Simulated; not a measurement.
**Infrared modes and screening in LiCNO (R3m)**

Perturbation theory with PBEsol on the PBEsol cell, ground state and force constants on an 8×8×8 mesh. No spin polarisation and no zero-point or thermal motion.

The symmetry is R3m (No. 160, trigonal); conventional cell a = 3.237 Å, c = 14.249 Å, 10.77 Å³ an atom. Around Li lie 3 N at 2.14 Å and 3 O at 2.28 Å; around C lie 1 N at 1.19 Å and 1 O at 1.22 Å; around N lie 1 C at 1.19 Å and 3 Li at 2.14 Å; around O lie 1 C at 1.22 Å and 3 Li at 2.28 Å.

```xyz
4
Lattice="1.6185 0.9344 4.7497 -1.6185 0.9344 4.7497 0.0000 -1.8688 4.7497" Properties=species:S:1:pos:R:3 pbc="T T T"
Li    0.0000    0.0000    0.0987
C     0.0000    0.0000    7.0831
N     0.0000    0.0000    5.8918
O     0.0000    0.0000    8.3002
```

Optical modes without the longitudinal term:
```
ω (cm⁻¹)  degeneracy  IR intensity, summed over the level ((D/Å)²/amu)
      79           2                                              0.54
     250           2                                              8.50
     306           1                                             11.03
     610           2                                              2.01
    1283           1                                              0.79
    2252           1                                             22.63
```

All optical modes at Γ are real, from 79 to 2252 cm⁻¹ without the longitudinal term; this says nothing of other wave vectors. With the long-range field the highest mode reaches 2330 cm⁻¹. Of the real levels 6 are infrared active, the strongest at 2252 cm⁻¹.

ε∞: 2.20 along x and y, 3.28 along z. With the ions relaxed, ε⁰ is 7.8 along x and y, 9.4 along z. Born charges, averaged over directions: Li +1.24, C +1.02, N -1.15, O -1.11 e.

For comparison, on the r2SCAN cell the mean ε∞ is 2.45 with r2SCAN (ground state on 8×8×8; least gap 5.35 eV), 2.52 with PBE (ground state on 8×8×8; least gap 4.90 eV).

Run times: 8 timed runs behind this took 8.8 s to 2.6 min of wall time each (median 41 s), on 2 threads of Arm Neoverse N1. Of these: PBE band structure (4 atoms), 8.8 s; r2SCAN single point (4 atoms), 19 s; PBEsol relaxation (4 atoms), 33 s; PBE relaxation (4 atoms), 36 s; r2SCAN relaxation (4 atoms), 62 s; PBEsol phonon run, 1.9 min. Launch command: `dft run input.yaml --threads 2 --pin off --max-ram 2211MiB --backend cpu --events-out ev --progress --plain --runs-dir out`. The times give a sense of scale, and aren't a controlled comparison. The hosts were shared, so the times are rough. The program was a development build.
